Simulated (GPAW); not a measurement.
Runs of GPAW 26.7.0 on MgO2. Symmetry: Pa-3, No. 205, cubic system. Conventional cell: a = 4.829 Å, b = 4.829 Å, c = 4.829 Å, α = 90.00°, β = 90.00°, γ = 90.00°. Mg (site symmetry -3) has 6 O at 2.07 Å as nearest neighbours. O (site symmetry 3) is surrounded by 1 O at 1.50 Å. The cell is a database's computed one.

```tsv
task	level	potentials or basis	k mesh	cutoff (eV)	maxiter	data set	eigensolver	band path	band points	other keys	gap on the mesh (eV)	pressure (GPa)	V0 of scaled cells (Å³/atom)	B0 (GPa)	largest force (eV/Å)
equation of state	PBE	GPAW PAW data sets (gpaw-data 1.2.1), other valence, pw	4 × 4 × 4	800	150	Mg 2	-	-	-	-	-	-	9.78	140	-
equation of state	BLYP+D3(BJ)	PAW data sets generated in the run's folder for this functional, pw	4 × 4 × 4	800	150	-	davidson	-	-	-	-	-	(a)	(b)	-
equation of state	revPBE+D4	the program's PAW data sets (release 1.2.1) made for this functional, pw	4 × 4 × 4	800	150	-	-	-	-	-	-	-	9.64	139	-
band structure	LDA	the program's PAW data sets (release 1.2.1) made for this functional, pw	4 × 4 × 4	800	150	-	-	GXMGRX,MR	80	-	3.80	-5.5	-	-	0.54
equation of state	PBE	SG15 ONCV 1.2, pw	4 × 4 × 4	1100	150	-	-	-	-	-	-	-	(d)	(c)	-
band structure	WC	PAW data sets generated in the run's folder for this functional, pw	4 × 4 × 4	800	150	-	-	GXMGRX,MR	100	-	3.89	1.2	-	-	0.29
single point	PBE	GPAW PAW data sets (gpaw-data 1.2.1), pw	3 × 3 × 3	800	75	-	-	-	-	several, not listed	4.04	5.5	-	-	0.09
```

Alike in all rows: no spin polarisation; cell as given; smearing fermi-dirac 0.05 eV; the mesh is coarse, so values aren't converged.

**Question.** Estimate the missing entries.

**Answer.** (a) 9.50; (b) 138; (c) 137; (d) 9.76.

Caveats: some runs use coarse meshes; the cell was scaled at fixed shape and fractional positions, which overstates the stiffness of a crystal with free parameters, most of all of layers and chains (some runs); an odd mesh through Γ misses points on the zone boundary, where band edges often lie (some runs).

Wall-clock times with 12 atoms in the input: PBE single point, 42 s; WC band structure, 3.9 min; LDA band structure, 4.1 min; revPBE+D4 equation of state, 5.1 min; BLYP+D3(BJ) equation of state, 5.5 min; PBE equation of state (2 runs), 6.3 to 14 min each. They ran on one thread of various AMD EPYC and Intel Xeon processors. This isn't a like-for-like benchmark. The hosts were shared with other jobs.
